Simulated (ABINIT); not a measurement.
# HfS2 (P-3m1) in ABINIT: notebook

The runs below take HfS2 through single point, with PBE, PBE0, LDA.

All numbers are computed with ABINIT 10.8.3 (patched build); they aren't measurements. Logs are shortened: lines on timing, memory, paths and dates and some standing lists are left out, and cuts for length are marked. The log counts tension as positive stress, the text compression.

**Experimental background.**

From “Stress-Tuned Optical Transitions in Layered 1T-MX2 (M= Hf, Zr, Sn; X= S, Se) Crystals”, 2022, arxiv:2210.12074, for a bulk crystal of HfS2: band gap 1.96 eV (indirect).

The runs below are set against these values where they give the same quantity.

## Step 1: Starting point

The structure is trigonal, space group P-3m1 (No. 164). The conventional cell has a = 3.640 Å, b = 3.640 Å, c = 6.056 Å, α = 90.00°, β = 90.00°, γ = 120.00°. Hf (site symmetry -3m) has 6 S at 2.54 Å as nearest neighbours. S (site symmetry 3m) has 3 Hf at 2.54 Å as nearest neighbours.

The cell is a database's computed one.

## Step 2: Single point, PBE

Contents of run.abi:

```
# Pseudopotentials
pp_dirpath "./"
pseudos "72_Hf_12_2.3_3.0_pbe_n_v1.0.psp8, 16_S_6_1.8_1.9_pbe_n_v1.0.psp8"

# Structure
acell 3*1.0 Angstrom
rprim
     3.6396641800     0.0000000000     0.0000000000
    -1.8198320900     3.1520416411     0.0000000000
     0.0000000000     0.0000000000     6.0555624700
ntypat 2
znucl 72 16
natom 3
typat 1 2 2
xred
     0.0000000000     0.0000000000     0.0000000000
     0.3333333333     0.6666666667     0.2360479500
     0.6666666667     0.3333333333     0.7639520500

# Plane-wave basis
ecut 489.804952 eV

# k points
kptopt 1
ngkpt 6 6 4
nshiftk 1
shiftk 0.0 0.0 0.0

# Exchange and correlation
ixc 11

# Bands and occupations
nband 14
occopt 1

# SCF cycle
nstep 100
tolvrs 1.0e-10
diemac 6.0

# Output
iomode 3
prtwf 0
prteig 0
prtebands 0
prtden 1
prtvha 1
prtvclmb 1
prtpot 1
prtelf 1
```

Potentials or basis: SPMS NC PBE v1.0.

Launch:

```console
> mpirun --bind-to none -np 8 abinit run.abi > log 2>&1
```

run.abo:

```text
.Version 10.8.3 of ABINIT
 Symmetries : space group P-3 m 1 (#164); Bravais hP (primitive hexag.)
================================================================================
 Values of the parameters that define the memory need of the present run
     intxc =       0    ionmov =       0      iscf =       7    lmnmax =       8
     lnmax =       8     mgfft =      45  mpssoang =       4    mqgrid =    3001
     natom =       3  nloc_mem =       1    nspden =       1   nspinor =       1
    nsppol =       1      nsym =      12    n1xccc =    2501    ntypat =       2
    occopt =       1   xclevel =       2
       mpw =        1726          nfft =       40500          nkpt =          24
================================================================================
================================================================================

--------------------------------------------------------------------------------
------------- Echo of variables that govern the present computation ------------
--------------------------------------------------------------------------------
 -outvars: echo values of preprocessed input variables --------
            acell      1.8897261259E+00  1.8897261259E+00  1.8897261259E+00 Bohr
              amu      1.78490000E+02  3.20660000E+01
           diemac      6.00000000E+00
             ecut      1.80000000E+01 Hartree
              ixc          11
         kptrlatt        6    0    0      0    6    0      0    0    4
          kptrlen      4.12678109E+01
            natom           3
            nband          14
            ngfft          30      30      45
             nkpt          24
            nstep         100
             nsym          12
           ntypat           2
        prtebands           0
           prteig           0
           prtelf           1
           prtpot           1
         prtvclmb           1
           prtvha           1
            prtwf           0
            rprim      3.6396641800E+00  0.0000000000E+00  0.0000000000E+00
                      -1.8198320900E+00  3.1520416411E+00  0.0000000000E+00
                       0.0000000000E+00  0.0000000000E+00  6.0555624700E+00
          spgroup         164
           tolvrs      1.00000000E-10
            typat      1  2  2
           xangst      0.0000000000E+00  0.0000000000E+00  0.0000000000E+00
                      -4.5901713174E-16  2.1013610941E+00  1.4294031071E+00
                       1.8198320900E+00  1.0506805470E+00  4.6261593629E+00
            xcart      0.0000000000E+00  0.0000000000E+00  0.0000000000E+00
                      -8.6741666610E-16  3.9709969594E+00  2.7011803960E+00
                       3.4389842452E+00  1.9854984797E+00  8.7421742106E+00
             xred      0.0000000000E+00  0.0000000000E+00  0.0000000000E+00
                       3.3333333333E-01  6.6666666667E-01  2.3604795000E-01
                       6.6666666667E-01  3.3333333333E-01  7.6395205000E-01
[... 126 lines left out ...]

 ----iterations are completed or convergence reached----

 Mean square residual over all n,k,spin=   85.956E-08; max=  10.560E-05
 reduced coordinates (array xred) for    3 atoms
       0.000000000000      0.000000000000      0.000000000000
       0.333333333333      0.666666666667      0.236047950000
       0.666666666667      0.333333333333      0.763952050000
 rms dE/dt=  2.0143E-02; max dE/dt=  4.2729E-02; dE/dt below (all hartree)
    1       0.000000000000      0.000000000000      0.000000000000
    2       0.000000000000      0.000000000000     -0.042728914932
    3      -0.000000000000      0.000000000000      0.042728914932

 cartesian coordinates (angstrom) at end:
    1      0.00000000000000     0.00000000000000     0.00000000000000
    2     -0.00000000000000     2.10136109406667     1.42940310714044
    3      1.81983209000000     1.05068054703333     4.62615936285956

 cartesian forces (hartree/bohr) at end:
    1     -0.00000000000000     0.00000000000000    -0.00000000000000
    2     -0.00000000000000    -0.00000000000000     0.00373395008728
    3      0.00000000000000    -0.00000000000000    -0.00373395008728
 frms,max,avg= 1.7602010E-03 3.7339501E-03   0.000E+00  0.000E+00  0.000E+00 h/b

 cartesian forces (eV/Angstrom) at end:
    1     -0.00000000000000     0.00000000000000    -0.00000000000000
    2     -0.00000000000000    -0.00000000000000     0.19200743347174
    3      0.00000000000000    -0.00000000000000    -0.19200743347174
 frms,max,avg= 9.0513172E-02 1.9200743E-01   0.000E+00  0.000E+00  0.000E+00 e/A
 length scales=  1.889726125908  1.889726125908  1.889726125908 bohr
              =  1.000000000000  1.000000000000  1.000000000000 angstroms
 Fermi (or HOMO) energy (hartree) =   0.12630   Average Vxc (hartree)=  -0.35307
 Eigenvalues (hartree) for nkpt=  24  k points:
 kpt#   1, nband= 14, wtk=  0.00694, kpt=  0.0000  0.0000  0.0000 (reduced coord)
  -2.14983   -0.99805   -0.99393   -0.99393   -0.34957   -0.28875   -0.03890    0.02671
   0.02671    0.12545    0.12630    0.12630    0.20299    0.20303
 prteigrs : prtvol=0 or 1, do not print more k-points.

--- !EnergyTerms
iteration_state     : {dtset: 1, }
comment             : Components of total free energy in Hartree
kinetic             :  2.20575717517553E+01
hartree             :  1.90576644026955E+01
xc                  : -2.01695082688846E+01
Ewald energy        : -4.65583702050105E+01
psp_core            :  2.80736628574588E+00
local_psp           : -5.30694453483858E+01
non_local_psp       : -2.79583261323670E+00
total_energy        : -7.86705539953209E+01
total_energy_eV     : -2.14073483095198E+03
band_energy         : -1.10260475792632E+01
...

 Cartesian components of stress tensor (hartree/bohr^3)
  sigma(1 1)= -4.77882731E-05  sigma(3 2)=  0.00000000E+00
  sigma(2 2)= -4.77882730E-05  sigma(3 1)=  0.00000000E+00
  sigma(3 3)= -7.00036053E-05  sigma(2 1)=  0.00000000E+00

-Cartesian components of stress tensor (GPa)         [Pressure=  1.6238E+00 GPa]
- sigma(1 1)= -1.40597953E+00  sigma(3 2)=  0.00000000E+00
- sigma(2 2)= -1.40597953E+00  sigma(3 1)=  0.00000000E+00
- sigma(3 3)= -2.05957717E+00  sigma(2 1)=  0.00000000E+00

== END DATASET(S) ==============================================================
================================================================================

 -outvars: echo values of variables after computation  --------
            acell      1.8897261259E+00  1.8897261259E+00  1.8897261259E+00 Bohr
           etotal     -7.8670553995E+01
            fcart     -2.6099229997E-29  1.6575237211E-28 -0.0000000000E+00
                      -1.0439691999E-28 -1.5068397464E-28  3.7339500873E-03
                       1.3049614998E-28 -1.5068397464E-29 -3.7339500873E-03
            rprim      3.6396641800E+00  0.0000000000E+00  0.0000000000E+00
                      -1.8198320900E+00  3.1520416411E+00  0.0000000000E+00
                       0.0000000000E+00  0.0000000000E+00  6.0555624700E+00
           strten     -4.7788273062E-05 -4.7788272971E-05 -7.0003605297E-05
                       0.0000000000E+00  0.0000000000E+00  0.0000000000E+00
           xangst      0.0000000000E+00  0.0000000000E+00  0.0000000000E+00
                      -4.5901713174E-16  2.1013610941E+00  1.4294031071E+00
                       1.8198320900E+00  1.0506805470E+00  4.6261593629E+00
             xred      0.0000000000E+00  0.0000000000E+00  0.0000000000E+00
                       3.3333333333E-01  6.6666666667E-01  2.3604795000E-01
                       6.6666666667E-01  3.3333333333E-01  7.6395205000E-01
 Calculation completed.
```

It took 3.2 s on 8 MPI ranks of Intel Xeon 6975P-C (Granite Rapids), shared host; peak memory 0.48 GiB.

Results:

```yaml
Free_energy: -2140.7348 eV
Pressure: 1.6 GPa
Largest_force: 0.192 eV/Å
Band_gap_on_the_k_mesh: 1.24 eV, indirect (least direct gap 2.00 eV)
Valence_electrons_inside_the_program's_atomic_spheres: Hf 8.32; S 3.97
```

Forces on the atoms (eV/Å):
```
Hf   0.000  0.000  0.000
S    0.000  0.000  0.192
S    0.000  0.000 -0.192
```

Stress tensor (GPa, compression positive):
```
1.41 0.00 0.00
0.00 1.41 0.00
0.00 0.00 2.06
```

Caveat: spin-orbit coupling is left out, which moves the levels of the heavy elements; this functional lacks dispersion, which binds the layers, so the pressure and a relaxed spacing across them are unreliable.

## Step 3: Single point, PBE0

Edit run.abi of step 2 so:

```diff
@@ -29,3 +29,3 @@
 # Exchange and correlation
-ixc 11
+ixc 41
 
@@ -36,5 +36,5 @@
 # SCF cycle
-nstep 100
-tolvrs 1.0e-10
+nstep 60
 diemac 6.0
+toldfe 1.0e-7
```

Potentials or basis: SPMS NC PBE v1.0.

Launch:

```console
> mpirun --bind-to none -np 8 abinit run.abi > log 2>&1
```

run.abo:

```text
.Version 10.8.3 of ABINIT
 Symmetries : space group P-3 m 1 (#164); Bravais hP (primitive hexag.)
================================================================================
 Values of the parameters that define the memory need of the present run
     intxc =       0    ionmov =       0      iscf =       7    lmnmax =       8
     lnmax =       8     mgfft =      45  mpssoang =       4    mqgrid =    3001
     natom =       3  nloc_mem =       1    nspden =       1   nspinor =       1
    nsppol =       1      nsym =      12    n1xccc =    2501    ntypat =       2
    occopt =       1   xclevel =       2
       mpw =        1761          nfft =       40500          nkpt =          24
================================================================================
================================================================================

--------------------------------------------------------------------------------
------------- Echo of variables that govern the present computation ------------
--------------------------------------------------------------------------------
 -outvars: echo values of preprocessed input variables --------
            acell      1.8897261259E+00  1.8897261259E+00  1.8897261259E+00 Bohr
              amu      1.78490000E+02  3.20660000E+01
           diemac      6.00000000E+00
             ecut      1.80000000E+01 Hartree
              ixc          41
                       outvar_i_n : Printing only first  50 k-points.
         kptrlatt        6    0    0      0    6    0      0    0    4
          kptrlen      4.12678109E+01
            natom           3
            nband          14
          nbandhf          12
            ngfft          30      30      45
             nkpt          24
           nkpthf         144
            nstep          60
             nsym          12
           ntypat           2
        prtebands           0
           prteig           0
           prtelf           1
           prtpot           1
         prtvclmb           1
           prtvha           1
            prtwf           0
            rprim      3.6396641800E+00  0.0000000000E+00  0.0000000000E+00
                      -1.8198320900E+00  3.1520416411E+00  0.0000000000E+00
                       0.0000000000E+00  0.0000000000E+00  6.0555624700E+00
          spgroup         164
           toldfe      1.00000000E-07 Hartree
            typat      1  2  2
          usefock           1
           xangst      0.0000000000E+00  0.0000000000E+00  0.0000000000E+00
                      -4.5901713174E-16  2.1013610941E+00  1.4294031071E+00
                       1.8198320900E+00  1.0506805470E+00  4.6261593629E+00
            xcart      0.0000000000E+00  0.0000000000E+00  0.0000000000E+00
                      -8.6741666610E-16  3.9709969594E+00  2.7011803960E+00
                       3.4389842452E+00  1.9854984797E+00  8.7421742106E+00
             xred      0.0000000000E+00  0.0000000000E+00  0.0000000000E+00
                       3.3333333333E-01  6.6666666667E-01  2.3604795000E-01
                       6.6666666667E-01  3.3333333333E-01  7.6395205000E-01
            znucl       72.00000   16.00000

================================================================================

 chkinp: Checking input parameters for consistency.

================================================================================
== DATASET  1 ==================================================================

--- !DatasetInfo
iteration_state: {dtset: 1, }
dimensions: {natom: 3, nkpt: 24, mband: 14, nsppol: 1, nspinor: 1, nspden: 1, mpw: 1761, }
cutoff_energies: {ecut:  18.0, pawecutdg:  -1.0, }
electrons: {nelect:   2.40000000E+01, charge:   0.00000000E+00, occopt:   1.00000000E+00, tsmear:   1.00000000E-02, }
[... 93 lines left out ...]
- [  0.00000000E+00,   0.00000000E+00,  -2.52320079E-05, ]
pressure_GPa:   4.9297E-01
xred      :
- [  0.0000E+00,   0.0000E+00,   0.0000E+00, Hf]
- [  3.3333E-01,   6.6667E-01,   2.3605E-01,  S]
- [  6.6667E-01,   3.3333E-01,   7.6395E-01,  S]
cartesian_forces: # hartree/bohr
- [ -5.21984600E-29,   3.01367949E-29,  -0.00000000E+00, ]
- [  1.04396920E-28,  -2.41094359E-28,   7.64678874E-05, ]
- [ -5.21984600E-29,   2.10957565E-28,  -7.64678874E-05, ]
force_length_stats: {min:   6.02735899E-29, max:   7.64678874E-05, mean:   5.09785916E-05, }
...

 Integrated electronic density in atomic spheres:
 ------------------------------------------------
 Atom  Sphere_radius  Integrated_density
    1        2.00000          8.26143458
    2        2.00000          3.98129439
    3        2.00000          3.98129439
================================================================================

 ----iterations are completed or convergence reached----

 Mean square residual over all n,k,spin=   27.795E-08; max=  21.391E-06
 reduced coordinates (array xred) for    3 atoms
       0.000000000000      0.000000000000      0.000000000000
       0.333333333333      0.666666666667      0.236047950000
       0.666666666667      0.333333333333      0.763952050000
 rms dE/dt=  4.1250E-04; max dE/dt=  8.7505E-04; dE/dt below (all hartree)
    1       0.000000000000      0.000000000000      0.000000000000
    2      -0.000000000000      0.000000000000     -0.000875049152
    3       0.000000000000     -0.000000000000      0.000875049152

 cartesian coordinates (angstrom) at end:
    1      0.00000000000000     0.00000000000000     0.00000000000000
    2     -0.00000000000000     2.10136109406667     1.42940310714044
    3      1.81983209000000     1.05068054703333     4.62615936285956

 cartesian forces (hartree/bohr) at end:
    1     -0.00000000000000     0.00000000000000    -0.00000000000000
    2      0.00000000000000    -0.00000000000000     0.00007646788741
    3     -0.00000000000000     0.00000000000000    -0.00007646788741
 frms,max,avg= 3.6047308E-05 7.6467887E-05   0.000E+00  0.000E+00  0.000E+00 h/b

 cartesian forces (eV/Angstrom) at end:
    1     -0.00000000000000     0.00000000000000    -0.00000000000000
    2      0.00000000000000    -0.00000000000000     0.00393213686907
    3     -0.00000000000000     0.00000000000000    -0.00393213686907
 frms,max,avg= 1.8536271E-03 3.9321369E-03   0.000E+00  0.000E+00  0.000E+00 e/A
 length scales=  1.889726125908  1.889726125908  1.889726125908 bohr
              =  1.000000000000  1.000000000000  1.000000000000 angstroms
 Fermi (or HOMO) energy (hartree) =   0.09268   Average Vxc (hartree)=  -0.28114
 Eigenvalues (hartree) for nkpt=  24  k points:
 kpt#   1, nband= 14, wtk=  0.00694, kpt=  0.0000  0.0000  0.0000 (reduced coord)
  -2.31809   -1.10227   -1.09741   -1.09741   -0.43568   -0.36732   -0.09230   -0.01873
  -0.01873    0.09168    0.09268    0.09268    0.23142    0.23143
 prteigrs : prtvol=0 or 1, do not print more k-points.

--- !EnergyTerms
iteration_state     : {dtset: 1, }
comment             : Components of total free energy in Hartree
kinetic             :  2.19942533189927E+01
hartree             :  1.89325129946408E+01
xc                  : -1.77696321865841E+01
Ewald energy        : -4.65583702050105E+01
psp_core            :  2.80736628574588E+00
local_psp           : -5.28992836220929E+01
non_local_psp+x     : -5.19028616023052E+00
total_energy        : -7.86834395745387E+01
...

--- !EnergyTermsDC
iteration_state     : {dtset: 1, }
comment             : '"Double-counting" decomposition of free energy'
band_energy         : -1.28402183118018E+01
Ewald energy        : -4.65583702050105E+01
psp_core            :  2.80736628574588E+00
xc_dc               : -2.20920876991362E+01
total_energy_dc     : -7.86833099302026E+01
...

 Cartesian components of stress tensor (hartree/bohr^3)
  sigma(1 1)= -1.25174740E-05  sigma(3 2)=  0.00000000E+00
  sigma(2 2)= -1.25174739E-05  sigma(3 1)=  0.00000000E+00
  sigma(3 3)= -2.52320079E-05  sigma(2 1)=  0.00000000E+00

-Cartesian components of stress tensor (GPa)         [Pressure=  4.9297E-01 GPa]
- sigma(1 1)= -3.68276799E-01  sigma(3 2)=  0.00000000E+00
- sigma(2 2)= -3.68276796E-01  sigma(3 1)=  0.00000000E+00
- sigma(3 3)= -7.42351302E-01  sigma(2 1)=  0.00000000E+00

== END DATASET(S) ==============================================================
================================================================================

 -outvars: echo values of variables after computation  --------
            acell      1.8897261259E+00  1.8897261259E+00  1.8897261259E+00 Bohr
           etotal     -7.8683439575E+01
            fcart     -5.2198459994E-29  3.0136794929E-29 -0.0000000000E+00
                       1.0439691999E-28 -2.4109435943E-28  7.6467887415E-05
                      -5.2198459994E-29  2.1095756450E-28 -7.6467887415E-05
            rprim      3.6396641800E+00  0.0000000000E+00  0.0000000000E+00
                      -1.8198320900E+00  3.1520416411E+00  0.0000000000E+00
                       0.0000000000E+00  0.0000000000E+00  6.0555624700E+00
           strten     -1.2517473962E-05 -1.2517473870E-05 -2.5232007890E-05
                       0.0000000000E+00  0.0000000000E+00  0.0000000000E+00
           xangst      0.0000000000E+00  0.0000000000E+00  0.0000000000E+00
                      -4.5901713174E-16  2.1013610941E+00  1.4294031071E+00
                       1.8198320900E+00  1.0506805470E+00  4.6261593629E+00
             xred      0.0000000000E+00  0.0000000000E+00  0.0000000000E+00
                       3.3333333333E-01  6.6666666667E-01  2.3604795000E-01
                       6.6666666667E-01  3.3333333333E-01  7.6395205000E-01
 Calculation completed.
```

Wall time 30 min (8 MPI ranks of Intel Xeon 6975P-C (Granite Rapids), shared host); peak memory 0.96 GiB.

What came out:

```yaml
Free_energy: -2141.0855 eV
Pressure: 0.5 GPa
Largest_force: 0.004 eV/Å
Band_gap_on_the_k_mesh: 2.80 eV, indirect (least direct gap 3.66 eV)
Valence_electrons_inside_the_program's_atomic_spheres: Hf 8.26; S 3.98
```

Forces on the atoms (eV/Å):
```
Hf   0.000  0.000  0.000
S    0.000  0.000  0.004
S    0.000  0.000 -0.004
```

Stress tensor (GPa, compression positive):
```
0.37 0.00 0.00
0.00 0.37 0.00
0.00 0.00 0.74
```

Caveat: the potentials were made for another functional, which shifts forces and pressure; spin-orbit coupling is left out, which moves the levels of the heavy elements; this functional lacks dispersion, which binds the layers, so the pressure and a relaxed spacing across them are unreliable.

[end of part 1 of 2]
